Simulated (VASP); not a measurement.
# CuCl2 (I4/mmm) in VASP: reference runs

How does CuCl2 come out in PBE? The cell is run as given.

Everything below comes from runs of VASP 6.6.1. Logs are shortened: lines on timing, memory, paths and dates and some standing lists are left out, and cuts for length are marked.

## Step 1: The crystal as given

The structure is tetragonal, space group I4/mmm (No. 139). Conventional cell: a = 4.510 Å, b = 4.510 Å, c = 13.720 Å, α = 90.00°, β = 90.00°, γ = 90.00°. Cu (site symmetry 4/mmm) has 4 Cl at 2.25 Å as nearest neighbours. Cl (site symmetry mmm) is surrounded by 2 Cu at 2.25 Å.

Measurements of this composition are mostly on another form, of space group No. 12.

## Step 2: Single point, PBE

INCAR

```
SYSTEM = CuCl2
PREC = Accurate
ENCUT = 520
EDIFF = 1E-7
ISMEAR = -1
SIGMA = 0.05
LREAL = .FALSE.
LASPH = .TRUE.
NELM = 80
ALGO = Normal
ISIF = 2
LWAVE = .FALSE.
LCHARG = .FALSE.
GGA = PE
NBANDS = 20
```

KPOINTS

```
Automatic mesh
0
G
  8 8 8
  0 0 0
```

POSCAR

```
CuCl2
1.0
   -2.2548590000      2.2548590000      6.8599030000
    2.2548590000     -2.2548590000      6.8599030000
    2.2548590000      2.2548590000     -6.8599030000
Cu Cl
1 2
Direct
    0.0000000000      0.0000000000      0.0000000000
    0.0000000000      0.5000000000      0.5000000000
    0.5000000000      0.0000000000      0.5000000000
```

Potentials or basis: VASP PAW PBE potentials, release 64 (Cu, Cl).

The run is started by

```sh
$ cat potpaw_PBE.64/Cu/POTCAR potpaw_PBE.64/Cl/POTCAR > POTCAR
$ mpirun -np 1 vasp_std > vasp.out
```

OUTCAR:

```text
SYSTEM = CuCl2
   PREC = Accurate
   ENCUT = 520
   EDIFF = 1E-7
   ISMEAR = -1
   LREAL = .FALSE.
   LASPH = .TRUE.
   NELM = 80
   ISIF = 2
   GGA = PE

 ion  position               nearest neighbor table
   1  0.000  0.000  0.000-   2 2.25   3 2.25   2 2.25   3 2.25
   2  0.000  0.500  0.500-   1 2.25   1 2.25
   3  0.500  0.000  0.500-   1 2.25   1 2.25

  LATTYP: Found a body centered tetragonal cell.
 ALAT       =     4.5097180000
 C/A-ratio  =     3.0422758141

  Lattice vectors:

 A1 = (  -2.2548590000,   2.2548590000,   6.8599030000)
 A2 = (   2.2548590000,  -2.2548590000,   6.8599030000)
 A3 = (   2.2548590000,   2.2548590000,  -6.8599030000)

Analysis of symmetry for initial positions (statically):
=====================================================================
 Subroutine PRICEL returns:
 Original cell was already a primitive cell.

 Routine SETGRP: Setting up the symmetry group for a
 body centered tetragonal supercell.

 Subroutine GETGRP returns: Found 16 space group operations
 (whereof 16 operations were pure point group operations)
 out of a pool of 16 trial point group operations.

The static configuration has the point symmetry D_4h.

Analysis of symmetry for dynamics (positions and initial velocities):
=====================================================================
 Subroutine PRICEL returns:
 Original cell was already a primitive cell.

 Routine SETGRP: Setting up the symmetry group for a
 body centered tetragonal supercell.

 Subroutine GETGRP returns: Found 16 space group operations
 (whereof 16 operations were pure point group operations)
 out of a pool of 16 trial point group operations.

The dynamic configuration has the point symmetry D_4h.

 Subroutine INISYM returns: Found 16 space group operations
 (whereof 16 operations are pure point group operations),
 and found     1 'primitive' translations

----------------------------------------------------------------------------------------

                                     Primitive cell

  volume of cell :     139.5137

  direct lattice vectors                    reciprocal lattice vectors
    -2.254859000  2.254859000  6.859903000     0.000000000  0.221743355  0.072887328
     2.254859000 -2.254859000  6.859903000     0.221743355  0.000000000  0.072887328
     2.254859000  2.254859000 -6.859903000     0.221743355  0.221743355  0.000000000

  length of vectors
     7.564856072  7.564856072  7.564856072     0.233415248  0.233415248  0.313592460

  position of ions in fractional coordinates (direct lattice)
     0.000000000  0.000000000  0.000000000
     0.000000000  0.500000000  0.500000000
     0.500000000  0.000000000  0.500000000

  ion indices of the primitive-cell ions
   primitive index   ion index
                 1           1
                 2           2
                 3           3

----------------------------------------------------------------------------------------

 KPOINTS: Automatic mesh

Automatic generation of k-mesh.
 Grid dimensions read from file:
 generate k-points for:    8    8    8

 Generating k-lattice:

  Cartesian coordinates                     Fractional coordinates (reciprocal lattice)
     0.000000000  0.027717919  0.009110916     0.125000000  0.000000000  0.000000000
     0.027717919  0.000000000  0.009110916     0.000000000  0.125000000  0.000000000
     0.027717919  0.027717919  0.000000000     0.000000000  0.000000000  0.125000000

  Length of vectors
     0.029176906  0.029176906  0.039199058

  Shift w.r.t. Gamma in fractional coordinates (k-lattice)
     0.000000000  0.000000000  0.000000000

 Subroutine IBZKPT returns following result:
 ===========================================

 Found     59 irreducible k-points:

 Following reciprocal coordinates:
            Coordinates               Weight
  0.000000  0.000000  0.000000      1.000000
  0.125000  0.000000  0.000000      8.000000
  0.250000  0.000000  0.000000      8.000000
  0.375000 -0.000000  0.000000      8.000000
  0.500000  0.000000  0.000000      4.000000
  0.125000  0.125000  0.000000      8.000000
[... 16 lines left out ...]
  0.250000  0.125000  0.125000     16.000000
  0.375000  0.125000  0.125000      8.000000
 [... further k-points ...]
   k-points           NKPTS =     59   k-points in BZ     NKDIM =     59   number of bands    NBANDS=     20
   number of dos      NEDOS =    301   number of ions     NIONS =      3
   total plane-waves  NPLWV = 175616
   dimension x,y,z NGX =    56 NGY =   56 NGZ =   56
   dimension x,y,z NGXF=   112 NGYF=  112 NGZF=  112
   ions per type =               1   2
   NGX,Y,Z   is equivalent  to a cutoff of  12.31, 12.31, 12.31 a.u.
   NGXF,Y,Z  is equivalent  to a cutoff of  24.61, 24.61, 24.61 a.u.
 SYSTEM =  CuCl2
   PREC   = accura    normal or accurate (medium, high low for compatibility)
   ISTART =      0    job   : 0-new  1-cont  2-samecut
   ICHARG =      2    charge: 1-file 2-atom 10-const
   ISPIN  =      1    spin polarized calculation?
   LNONCOLLINEAR =      F non collinear calculations
   LSORBIT =      F    spin-orbit coupling
   LASPH  =      T    aspherical Exc in radial PAW
   ENCUT  =  520.0 eV  38.22 Ry    6.18 a.u.  14.07 14.07 14.07*2*pi/ulx,y,z
   NELM   =     80;   NELMIN=  2; NELMDL= -5     # of ELM steps
   EDIFF  = 0.1E-06   stopping-criterion for ELM
   LREAL  =      F    real-space projection
   EDIFFG = 0.1E-05   stopping-criterion for IOM
   NSW    =      0    number of steps for IOM
   IBRION =     -1    ionic relax: 0-MD 1-quasi-New 2-CG
   NFREE  =      0    steps in history (QN), initial steepest desc. (CG)
   ISIF   =      2    stress and relaxation
   ISYM   =      2    0-nonsym 1-usesym 2-fastsym
   POTIM  = 0.5000    time-step for ionic-motion
   TEBEG  =    0.0;   TEEND  =   0.0 temperature during run
   PSTRESS=    0.0 pullay stress
   NELECT =      25.0000    total number of electrons
   NUPDOWN=      -1.0000    fix difference up-down
   EMIN   =  10.00;   EMAX   =-10.00  energy-range for DOS
   EFERMI =   0.00;   METHOD = LEGACY
   ISMEAR =    -1;   SIGMA  =   0.05  broadening in eV -4-tet -1-fermi 0-gaus
   EFERMI_NEDOS =   21; number of points for ismear=-14 and -15
   IALGO  =     38    algorithm
   IMIX   =      4    mixing-type and parameters
     AMIX     =   0.40;   BMIX     =  1.00
     AMIX_MAG =   1.60;   BMIX_MAG =  1.00
  volume/ion in A,a.u.               =      46.50       313.83
  Fermi-wavevector in a.u.,A,eV,Ry     =   0.922959  1.744140 11.590177  0.851854
  Thomas-Fermi vector in A             =   2.048543
   LORBIT       =      0    0 simple, 1 ext, 2 COOP (PROOUT), +10 PAW based schemes
   GGA     = PE    functional components
   LHFCALC =     F    Hartree Fock is set to
   AEXX    =    0.0000 exact exchange contribution
   IVDW    =     0    specifies the selected vdW correction
   LEPSILON=     F    determine dielectric tensor
   LRPA    =     F    only Hartree local field effects (RPA)
 non-spin polarized calculation
  energy-cutoff  :      520.00
  volume of cell :      139.51
 maximum number of plane-waves:      3797
   NGX = 29   NGY = 29   NGZ = 29

 number of electron      25.0000002 magnetization

 Free energy of the ion-electron system (eV)
  ---------------------------------------------------
  ext. energy  EPLUGINS =         0.00000000
  ---------------------------------------------------
  free energy    TOTEN  =        -8.35915657 eV

  energy without entropy =       -8.34204152  energy(sigma->0) =       -8.35059905

 E-fermi :  -3.0628     XC(G=0):  -5.2968

 val. band max:       -3.1476557719   @ k =  -0.3750   0.3750   0.0000
 cond. band min:      -2.9939461767   @ k =   0.5000   0.3750   0.0000
 fundamental gap:      0.1537095952
 Fermi energy:        -3.0627831717

 k-point     1 :       0.0000    0.0000    0.0000
  band No.  band energies     occupation
      1     -17.6784      2.00000
      2     -16.5460      2.00000
      3      -6.8405      2.00000
      4      -6.8405      2.00000
      5      -5.3905      2.00000
      6      -5.0295      2.00000
[... 12 lines left out ...]
     19       7.1908      0.00000
     20       7.5414      0.00000

 k-point     2 :       0.1250    0.0000    0.0000
  band No.  band energies     occupation
      1     -17.6310      2.00000
      2     -16.5800      2.00000
      3      -7.0700      2.00000
      4      -6.7974      2.00000
      5      -5.4168      2.00000
      6      -5.1312      2.00000
[... 12 lines left out ...]
     19       7.2976      0.00000
     20       7.6932      0.00000

 k-point     3 :       0.2500    0.0000    0.0000
  band No.  band energies     occupation
      1     -17.4977      2.00000
      2     -16.6809      2.00000
      3      -7.5191      2.00000
      4      -6.6743      2.00000
      5      -5.4819      2.00000
      6      -5.3767      2.00000
[... 12 lines left out ...]
     19       7.6164      0.00000
     20       7.8005      0.00000

 k-point     4 :       0.3750   -0.0000    0.0000
  band No.  band energies     occupation
      1     -17.3063      2.00000
      2     -16.8402      2.00000
      3      -7.8830      2.00000
      4      -6.4995      2.00000
      5      -5.6558      2.00000
      6      -5.5468      2.00000
[... 12 lines left out ...]
     19       7.6153      0.00000
     20       8.1271      0.00000

 k-point     5 :       0.5000    0.0000    0.0000
  band No.  band energies     occupation
      1     -17.1490      2.00000
      2     -16.9842      2.00000
      3      -8.0175      2.00000
      4      -6.3868      2.00000
      5      -5.8081      2.00000
      6      -5.5731      2.00000
[... 12 lines left out ...]
     19       7.0602      0.00000
     20       8.0319      0.00000

 k-point     6 :       0.1250    0.1250    0.0000
  band No.  band energies     occupation
      1     -17.5851      2.00000
      2     -16.6097      2.00000
      3      -7.1808      2.00000
      4      -6.9040      2.00000
      5      -5.4344      2.00000
      6      -5.3073      2.00000
[... 12 lines left out ...]
     19       7.3183      0.00000
     20       7.8541      0.00000

 k-point     7 :       0.2500    0.1250    0.0000
  band No.  band energies     occupation
      1     -17.4568      2.00000
      2     -16.6992      2.00000
      3      -7.6078      2.00000
      4      -6.8741      2.00000
      5      -5.6466      2.00000
      6      -5.4843      2.00000
[... 12 lines left out ...]
     19       7.1883      0.00000
     20       8.0278      0.00000
[... 277 lines left out ...]
 k-point    20 :      -0.3750    0.3750    0.0000
  band No.  band energies     occupation
      1     -17.0736      2.00000
      2     -16.8958      2.00000
      3      -8.6843      2.00000
      4      -7.2396      2.00000
      5      -6.6778      2.00000
      6      -5.5271      2.00000
[... 12 lines left out ...]
     19       6.7914      0.00000
     20       6.8812      0.00000

 k-point    21 :       0.5000    0.5000    0.0000
  band No.  band energies     occupation
      1     -16.9511      2.00000
      2     -16.9511      2.00000
      3      -8.9973      2.00000
      4      -7.3044      2.00000
      5      -6.8878      2.00000
      6      -5.5399      2.00000
[... 12 lines left out ...]
     19       6.3957      0.00000
     20       6.7356      0.00000

 k-point    22 :       0.1250    0.1250    0.1250
  band No.  band energies     occupation
      1     -17.3437      2.00000
      2     -16.7569      2.00000
      3      -7.9390      2.00000
      4      -7.0741      2.00000
      5      -6.0690      2.00000
      6      -5.4944      2.00000
[... 12 lines left out ...]
     19       7.1049      0.00000
     20       8.0709      0.00000

 k-point    23 :       0.2500    0.1250    0.1250
  band No.  band energies     occupation
      1     -17.1861      2.00000
      2     -16.8582      2.00000
      3      -8.3093      2.00000
      4      -7.1115      2.00000
      5      -6.3771      2.00000
      6      -5.5316      2.00000
[... 12 lines left out ...]
     19       7.2930      0.00000
     20       7.6983      0.00000

 k-point    24 :       0.3750    0.1250    0.1250
  band No.  band energies     occupation
      1     -17.0530      2.00000
      2     -16.9677      2.00000
      3      -8.4564      2.00000
      4      -7.1090      2.00000
      5      -6.4904      2.00000
      6      -5.5558      2.00000
[... 12 lines left out ...]
     19       6.5873      0.00000
     20       7.7172      0.00000

 [... further k-points ...]

------------------------ aborting loop because EDIFF is reached ----------------------------------------

  FORCE on cell =-STRESS in cart. coord.  units (eV):
  Direction    XX          YY          ZZ          XY          YZ          ZX
  --------------------------------------------------------------------------------------
  -------------------------------------------------------------------------------------
  Total        0.4014239      0.4014239     -0.0312407      0.0000000      0.0000000      0.0000000
  in kB        4.6099587      4.6099587     -0.3587692      0.0000000      0.0000000      0.0000000
  external PRESSURE =       2.9537160 kB  Pullay stress =       0.0000000 kB

 VOLUME and BASIS-vectors are now :
 -----------------------------------------------------------------------------
  energy-cutoff  :      520.00
  volume of cell :      139.51
      direct lattice vectors                 reciprocal lattice vectors
    -2.254859000  2.254859000  6.859903000     0.000000000  0.221743355  0.072887328
     2.254859000 -2.254859000  6.859903000     0.221743355  0.000000000  0.072887328
     2.254859000  2.254859000 -6.859903000     0.221743355  0.221743355  0.000000000

 POSITION                                       TOTAL-FORCE (eV/Angst)
 -----------------------------------------------------------------------------------
      0.00000      0.00000      0.00000        -0.000000      0.000000      0.000000
      2.25486      0.00000      0.00000         0.000000     -0.000000      0.000000
      0.00000      2.25486      0.00000         0.000000      0.000000     -0.000000
 -----------------------------------------------------------------------------------
    total drift:                               -0.000000      0.000000      0.000000

  FREE ENERGIE OF THE ION-ELECTRON SYSTEM (eV)
  ---------------------------------------------------
  free  energy   TOTEN  =        -8.3591565708 eV

  energy  without entropy=       -8.3420415246  energy(sigma->0) =       -8.35059905
```

Run time: 8.4 min. Hardware: 1 thread of AMD EPYC 7R43 (Zen 3), shared host; peak memory 0.47 GiB.

Results:

```yaml
Free_energy: -8.3592 eV
Pressure: 0.3 GPa
Band_gap_on_the_k_mesh: none (metal or under the smearing width)
```

Stress tensor (GPa, compression positive):
```
 0.46  0.00  0.00
 0.00  0.46  0.00
 0.00  0.00 -0.04
```

Caveat: an odd number of electrons without spin polarisation forces a metal; a magnetic or distorted state may lie lower; the run has no spin polarisation; semilocal functionals often make such compounds metallic where correlation or magnetic order opens a gap, which also shifts bond lengths. With open d or f shells a metallic result of PBE can be an artefact of self-interaction; +U or a hybrid may open a gap.
